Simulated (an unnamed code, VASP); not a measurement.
**Si in two plane-wave programs**

Aim: how closely do two programs agree when they are given the same cell, functional and k mesh?

Main program and level: unnamed code; plane waves, with VASP 6.6.1 beside it; single point at PBEsol and single point at LDA.

### Step 1. Set-up

Symmetry: Fd-3m, No. 227, cubic system. Conventional cell: a = 5.431 Å, b = 5.431 Å, c = 5.431 Å, α = 90.00°, β = 90.00°, γ = 90.00°. Nearest to Si lie 4 Si at 2.35 Å.

### Step 2. VASP: single point, PBEsol

With cell and atoms fixed, the geometry can't cause a difference; cores, projectors, grids and the points listed under the comparison can.

Lines of VASP's logs that name or quote its potential files are left out.

Input file INCAR:

```
SYSTEM = Si
PREC = Accurate
ENCUT = 400
EDIFF = 1E-05
NELM = 100
ISMEAR = 0
SIGMA = 0.05
LREAL = .FALSE.
ALGO = Normal
GGA = PS
NBANDS = 14
LORBIT = 11
LWAVE = .FALSE.
LCHARG = .FALSE.
KPAR = 8
```

Input file POSCAR:

```
Si
1.0
    3.8402686400      0.0000000000      0.0000000000
    0.0000000000      3.8402686400      0.0000000000
    0.0000000000      0.0000000000      5.4309600000
Si
4
Direct
    0.0000000000      0.0000000000      0.5000000000
    0.5000000000      0.5000000000      0.0000000000
    0.5000000000      0.0000000000      0.7500000000
    0.0000000000      0.5000000000      0.2500000000
```

Input file KPOINTS:

```
Automatic mesh
0
Gamma
6 6 4
0 0 0
```

The projector-augmented-wave data sets are Si (PBE family, release 64).

Command:

```sh
$ mpirun -np 8 vasp_std
```

Numbers of over 12 decimals in the logs are rounded to 6 here.

The program printed:

```text
[banner, memory and clock lines left out]
running    8 mpi-ranks, on    1 nodes
 distrk:  each k-point on    1 cores,    8 groups
 distr:  one band on    1 cores,    1 groups

 POSCAR found type information on POSCAR Si
 POSCAR found :  1 types and       4 ions
|                                                                             |
|           W    W    AA    RRRRR   N    N  II  N    N   GGGG   !!!           |
|           W    W   A  A   R    R  NN   N  II  NN   N  G    G  !!!           |
|           W    W  A    A  R    R  N N  N  II  N N  N  G       !!!           |
|           W WW W  AAAAAA  RRRRR   N  N N  II  N  N N  G  GGG   !            |
|           WW  WW  A    A  R   R   N   NN  II  N   NN  G    G                |
|           W    W  A    A  R    R  N    N  II  N    N   GGGG   !!!           |
|                                                                             |
|     For optimal performance we recommend to set                             |
|       NCORE = 2 up to number-of-cores-per-socket                            |
|     NCORE specifies how many cores store one orbital (NPAR=cpu/NCORE).      |
|     This setting can greatly improve the performance of VASP for DFT.       |
|     The default, NCORE=1 might be grossly inefficient on modern             |
|     multi-core architectures or massively parallel machines. Do your        |
|     Unfortunately you need to use the default for GW and RPA                |
|     calculations (for HF NCORE is supported but not extensively tested      |
|     yet).                                                                   |
|                                                                             |

|                                                                             |
|               ----> ADVICE to this user running VASP <----                  |
|                                                                             |
|     You enforced a specific xc type in the INCAR file but a different       |
|     [... a line on the potential file left out ...]
|     I HOPE YOU KNOW WHAT YOU ARE DOING!                                     |
|                                                                             |

 LDA part: xc-table for (Slater+PW92), standard interpolation
 POSCAR, INCAR and KPOINTS ok, starting setup
 FFT: planning ... GRIDC
 FFT: planning ... GRID_SOFT
 FFT: planning ... GRID
 WAVECAR not read
 entering main loop
       N       E                     dE             d eps       ncg     rms          rms(c)
DAV:   1     0.226383710320E+02    0.22638E+02   -0.52034E+03   840   0.761E+02
DAV:   2    -0.216321641539E+02   -0.44271E+02   -0.40396E+02  1166   0.121E+02
DAV:   3    -0.233971579293E+02   -0.17650E+01   -0.17532E+01  1050   0.235E+01
DAV:   4    -0.234182885510E+02   -0.21131E-01   -0.21121E-01  1026   0.341E+00
DAV:   5    -0.234186794509E+02   -0.39090E-03   -0.39088E-03  1020   0.419E-01    0.703E+00
DAV:   6    -0.231085258661E+02    0.31015E+00   -0.13076E-01   936   0.182E+00    0.422E+00
DAV:   7    -0.229674999975E+02    0.14103E+00   -0.25311E-01   948   0.260E+00    0.249E-01
DAV:   8    -0.229686155163E+02   -0.11155E-02   -0.15795E-02   984   0.728E-01    0.950E-02
DAV:   9    -0.229687413828E+02   -0.12587E-03   -0.42903E-04  1050   0.130E-01    0.767E-02
DAV:  10    -0.229687893423E+02   -0.47959E-04   -0.10385E-04   960   0.565E-02    0.345E-02
DAV:  11    -0.229687893544E+02   -0.12082E-07   -0.17247E-06   612   0.888E-03
   1 F= -.22968789E+02 E0= -.22968789E+02  d E =-.118443E-13
```

Parts of OUTCAR (step 2):

```text
ion  position               nearest neighbor table
   1  0.000  0.000  0.500-   3 2.35   4 2.35   4 2.35   3 2.35
   2  0.500  0.500  0.000-   3 2.35   4 2.35   3 2.35   4 2.35
   3  0.500  0.000  0.750-   1 2.35   2 2.35   2 2.35   1 2.35
   4  0.000  0.500  0.250-   1 2.35   2 2.35   1 2.35   2 2.35

  LATTYP: Found a simple tetragonal cell.
 ALAT       =     3.8402686400
 C/A-ratio  =     1.4142135640

 Subroutine GETGRP returns: Found 16 space group operations
 (whereof  8 operations were pure point group operations)

The static configuration has the point symmetry D_2d.
 The point group associated with its full space group is D_4h.

 Found     30 irreducible k-points:

   k-points           NKPTS =     30   k-points in BZ     NKDIM =     30   number of bands    NBANDS=     14

   dimension x,y,z NGX =    28 NGY =   28 NGZ =   36
   dimension x,y,z NGXF=    56 NGYF=   56 NGZF=   72

   ENCUT  =  400.0 eV  29.40 Ry    5.42 a.u.   6.26  6.26  8.86*2*pi/ulx,y,z

   NELECT =      16.0000    total number of electrons

 k-points in reciprocal lattice and weights: Automatic mesh
   0.00000000  0.00000000  0.00000000       0.007
   0.16666667  0.00000000  0.00000000       0.028
   0.33333333  0.00000000  0.00000000       0.028
   0.50000000  0.00000000  0.00000000       0.014
   0.16666667  0.16666667  0.00000000       0.028
   0.33333333  0.16666667  0.00000000       0.056
   0.50000000  0.16666667  0.00000000       0.028
   0.33333333  0.33333333  0.00000000       0.028
   0.50000000  0.33333333  0.00000000       0.028
[...]
0.50000000  0.33333333  0.50000000       0.028
   0.50000000  0.50000000  0.50000000       0.007

 average (electrostatic) potential at core
       1 -83.0335       2 -83.0335       3 -83.0335       4 -83.0335

 E-fermi :   6.0457

 k-point     1 :       0.0000    0.0000    0.0000
  band No.  band energies     occupation
    ...
      4       2.9170      2.00000
      5       2.9170      2.00000
      6       5.7911      2.00000
      7       5.7918      2.00000
      8       5.7918      2.00000
      9       6.3792      0.00000
     10       6.3792      0.00000
     11       8.3072      0.00000
     12       8.3080      0.00000
     13       8.3080      0.00000
    ...

 k-point     2 :       0.1667    0.0000    0.0000
  band No.  band energies     occupation
    ...
      4       1.8933      2.00000
      5       3.1113      2.00000
      6       4.1922      2.00000
      7       4.9106      2.00000
      8       5.6748      2.00000
      9       6.6051      0.00000
     10       8.2390      0.00000
     11       8.5576      0.00000
     12       8.6801      0.00000
     13       8.7047      0.00000
    ...

 k-point     3 :       0.3333    0.0000    0.0000
  band No.  band energies     occupation
    ...
      4       1.3156      2.00000
      5       2.0617      2.00000
      6       3.3406      2.00000
      7       3.6632      2.00000
      8       5.2258      2.00000
      9       7.2497      0.00000
     10       8.7795      0.00000
     11       9.3035      0.00000
     12       9.5725      0.00000
     13      11.3719      0.00000
    ...

  Total        0.1832583      0.1832583      0.0422648      0.0000000      0.0000000      0.0000000
  in kB        3.6658475      3.6658475      0.8454529      0.0000000      0.0000000      0.0000000
  external PRESSURE =       2.7257160 kB  Pullay stress =       0.0000000 kB

  energy-cutoff  :      400.00
  volume of cell :       80.09
      direct lattice vectors                 reciprocal lattice vectors
     3.840268640  0.000000000  0.000000000     0.260398450  0.000000000  0.000000000
     0.000000000  3.840268640  0.000000000     0.000000000  0.260398450  0.000000000
     0.000000000  0.000000000  5.430960000     0.000000000  0.000000000  0.184129509

 POSITION                                       TOTAL-FORCE (eV/Angst)
 -----------------------------------------------------------------------------------
      0.00000      0.00000      2.71548         0.000000      0.000000     -0.000000
      1.92013      1.92013      0.00000         0.000000     -0.000000      0.000000
      1.92013      0.00000      4.07322        -0.000000      0.000000     -0.000000
      0.00000      1.92013      1.35774        -0.000000     -0.000000      0.000000
 -----------------------------------------------------------------------------------
    total drift:                               -0.000000      0.000000     -0.000000

  FREE ENERGIE OF THE ION-ELECTRON SYSTEM (eV)
  ---------------------------------------------------
  free  energy   TOTEN  =       -22.9687893544 eV

  energy  without entropy=      -22.9687893544  energy(sigma->0) =      -22.96878935

 total charge
# of ion       s       p       d       tot
------------------------------------------
    1        0.752   0.940   0.000   1.691
    2        0.752   0.940   0.000   1.691
    3        0.752   0.940   0.000   1.691
    4        0.752   0.940   0.000   1.691
--------------------------------------------------
tot          3.006   3.758   0.000   6.765

[... 3 further parts left out ...]
```

The run ends at a pressure of 0.27 GPa.

### Step 3. The unnamed code: single point, PBEsol

The unnamed code runs on its default PAW (the set named soft_2) files.

The same cell, functional, mesh and smearing now go to the unnamed code, which takes its cutoff from its data sets.

Input file input.yaml:

```yaml
crystal:
  lattice:
    - [3.84026864, 0.0, 0.0]
    - [0.0, 3.84026864, 0.0]
    - [0.0, 0.0, 5.43096]
  atoms:
    - { symbol: Si, position: [0.0, 0.0, 0.5] }
    - { symbol: Si, position: [0.5, 0.5, 0.0] }
    - { symbol: Si, position: [0.5, 0.0, 0.75] }
    - { symbol: Si, position: [0.0, 0.5, 0.25] }
hamiltonian:
  xc: pbesol
  pseudopotentials: { kind: paw }
kpoints:
  mp_grid: { grid: [6, 6, 4] }
scf:
  occupations: { method: gaussian, width: 0.05 }
  n_extra_bands: 5
output:
  forces: true
  stress: true
  eigenvalues: true
  write_density: true
  write_potential: true
  elf: true
  volumetric_format: npy
```

Command:

```sh
$ dft run input.yaml --threads 2 --pin off --max-ram 4608MiB --backend cpu --events-out ev --progress --plain --runs-dir out
```

The program printed:

```text
scf.n_extra_bands = 5 over 8 filled bands (N_el = 16.0): the run solves 13 bands
Engine: dft, aarch64-unknown-linux-gnu
Pseudopotentials: kind: paw
Pseudopotential: Si, paw, valence charge 4, recommended cutoff 420 eV (normal), Si.paw
Functional definition: PBEsol
  exchange = pbesol_x
  correlation = pbesol_c
Crystal: 4 atoms, lattice volume = 80.094 Å³
Basis set: ecut = 420 eV, 1539 PW (Γ), exchange–correlation on 54×54×80 points (8 copies of the dense FFT grid, shifted against one another)
Bands: 13, of which v1, the nominal top of the filled ones, is band 8 counted from 1 (7 counted from 0)
Symmetry: 32 space group operations
Space group: Fd-3m (ITA 227), of the structure as read, at distance tolerance 4.3e-5 Å
k-points: 30 of 144
Non-local potential: Si, projectors of the file, l = 0: 2, l = 1: 2, l = 2: 2
PAW form: soft (Blöchl's): semilocal exchange-correlation on the pseudo side does not see the compensation charge
PAW frozen core: Si, regenerated for the run's functional, and the local potential with it (the file was generated under x = pbe(κ = 0.804, μ = 0.219515), c = pbe(β = 0.066725))
PAW one-centre angular grid: Si, 110 points (default); XC on 64 Gauss nodes
Initial density: superposition of atomic densities (neutral atoms: chi_scale 0, normalization atom), corrected by the library's trained network
Initial wavefunctions: pseudopotential atomic-orbital guess
Functional: x = pbesol(κ = 0.804, μ = 0.123457), c = pbesol(β = 0.046)
SCF iter   1: F=—  HF=-2485.952852 eV  |F-HF|=—  |Δ(HF+E_count)|=         —  Δρ=2.70e-3  dr2=6.45e-3  ethr=1.77e-3  ⟨swp⟩=7.0  Hψ=2829  notcnv=0
preconditioner: auto → none  [insulator: Δε(μ)=0.487 eV  Ē_g=8.271 eV  σ=0.050 eV  W_gap=1.00  n_scr=14 (ndim 8)  ℏωp=16.6 eV  f_vac=0.000  D(μ)=0.00/eV (n_scr^D=0)  ε∞_Penn≈5.0]
SCF iter   2: F=—  HF=-2485.952111 eV  |F-HF|=—  |Δ(HF+E_count)|=   7.42e-4  Δρ=1.07e-3  dr2=8.41e-4  ethr=4.03e-5  ⟨swp⟩=2.1  Hψ=781  notcnv=0
SCF iter   3: F=—  HF=-2485.952074 eV  |F-HF|=—  |Δ(HF+E_count)|=   3.70e-5  Δρ=1.56e-4  dr2=1.13e-5  ethr=5.26e-6  ⟨swp⟩=2.0  Hψ=598  notcnv=0
SCF iter   4: F=—  HF=-2485.952061 eV  |F-HF|=—  |Δ(HF+E_count)|=   1.30e-5  Δρ=1.22e-5  dr2=7.94e-8  ethr=7.08e-8  ⟨swp⟩=1.9  Hψ=543  notcnv=0
iter 5 did not close the SCF: its close was put off for the readings that it lacked (scf_convergence_deferred on its scf_iter line)
SCF iter   5: F=-2485.952061 eV  HF=-2485.952061 eV  |F-HF|=1.02e-9  |Δ(HF+E_count)|=   8.09e-9  Δρ=2.21e-6  dr2=2.09e-9  ethr=4.97e-10  ⟨swp⟩=2.5  Hψ=613  notcnv=0
SCF iter   6: F=-2485.952061 eV  HF=-2485.952061 eV  |F-HF|=6.37e-12  |Δ(HF+E_count)|=   1.24e-9  Δρ=1.71e-7  dr2=1.77e-11  ethr=1.31e-11  ⟨swp⟩=8.4  Hψ=2552  notcnv=0
SCF 1 converged in 6 iterations: F = -2485.952061 eV  dr2 = 1.77e-11
  greatest PAW one-centre occupation: 0.637 electrons in one spin orbital (limit 2), on the Si atom at site 3 (counted from 0), in its partial waves of l = 0
SCF converged after 6 iterations
Free energy (F): -2485.952061 eV
Harris-Foulkes:  -2485.952061 eV  (|F-HF|=6.37e-12)
Internal energy: -2485.952061 eV  (E = F + TS)
E sigma→0 (E₀):  -2485.952061 eV
Fermi energy:    6.437469 eV
--- Per-component energies (eV) ---
  E_band       = 17.579342
  E_kinetic    = 161.218349
  E_local      = -109.288936  (includes V_loc(G=0)·N_el)
  E_nonlocal   = 104.238688
  E_hartree    = 29.307466
  E_xc         = -218.704577
  E_vxc        = -187.309127  (∫ρ·V_xc dr)
  E_paw        = -1995.807572  (= ΣΔE_a)
  E_vpaw       = -9.894618  (= ΣTr[D̂ρ^β])
  E_aug_tail   = 0.000024  (compensation charges beyond the density's cutoff)
  E_ewald      = -457.041744
  E_core_change = 0.126243  (= ΣΔE_core)
  E_smearing   = -0.000000  (= −TS)
  E_closure    = 0.000000  (closes the sum)
  Σ components = -2485.952061   (vs F -2485.952061, Δ=0.00e0)
--- Forces (eV/Å), atoms counted from 1 ---
  atom   1  Si     0.00000000     0.00000000    -0.00000000
  atom   2  Si     0.00000000     0.00000000     0.00000000
  atom   3  Si     0.00000000     0.00000000     0.00000000
  atom   4  Si     0.00000000     0.00000000     0.00000000
  max |Σ_I F_I| component: 1.39e-17 eV/Å
--- Stress (GPa, compression-positive) ---
        0.264670       0.000000       0.000000
       -0.000000       0.264670       0.000000
        0.000000       0.000000      -0.017843
  P = ⅓ Tr σ = 0.1705 GPa (1.705 kbar)
--- Band table (eV; the first three rows and the last of 30) ---
  k-point 0: bands = [... 4 lower, 3.3112, 6.1827, 6.1835, 6.1835, 6.7761, 6.7761, 8.7013, 8.7021, ... 1 higher]
  k-point 1: bands = [... 4 lower, 3.5576, 4.8444, 5.3661, 5.3661, 6.6897, 7.6043, 8.1259, 9.8512, ... 1 higher]
  k-point 2: bands = [... 4 lower, 4.2767, 4.2767, 4.2767, 4.2767, 7.2191, 7.2191, 9.2096, 9.2096, ... 1 higher]
  k-point 29: bands = [... 4 lower, 2.2790, 2.2790, 2.2790, 2.2790, 10.3575, 10.3575, 10.3575, 10.3575, ... 1 higher]
```

Run time: 2.7 s. Hardware: 2 threads of Arm Neoverse N1, shared host; peak memory 0.32 GiB.

The run ends at a pressure of 0.17 GPa.

### Step 4. Comparison

Known differences besides the potentials themselves: the cutoff is 420 eV in the unnamed code and 400 eV in VASP; the unnamed code makes its cores anew for this functional, VASP keeps those of its PBE data sets; VASP leaves aspherical gradient terms in its spheres out (LASPH is not set), the unnamed code keeps them. Total energies have different zeros and are not compared.

Both answers:

```tsv
quantity	unnamed code	VASP	difference
pressure (GPa)	0.17	0.27	-0.10
gap on the k mesh (eV)	0.506	0.502	+0.004
```

A gap on the mesh is an upper bound, since the band edges may lie between its points. The unnamed code's pressure holds a Pulay correction of 0.03 GPa; VASP's holds none.

### Step 5. Further runs

Further runs change the set-up of one program: the unnamed code's method, potentials or start, or VASP's data sets, cutoff or form of LDA. The table gives the unnamed code less VASP for each quantity, since a change that brings one quantity closer may part another.

```tsv
run	pressure (GPa)	gap on the k mesh (eV)
as above	-0.10	0.0045
The unnamed code's all-electron LAPW method	-0.16	0.0074
```

The further unnamed-code run took 14 s on 2 threads of Arm Neoverse N1, shared host.

(Continued in part 2 of 2.)

[Lines on the potential files, build, host, timing and source positions are cut from VASP's logs without a mark.]

[Logs are printed without paths, hosts, clocks, repeated set-up lines and the standing remarks that a program may print on its own settings, such as how far it seeks lower states.]

[Hosts, paths, dates, database ids (printed as entryN), source tags and the programs' standing remarks are cut or masked in the printed files.]
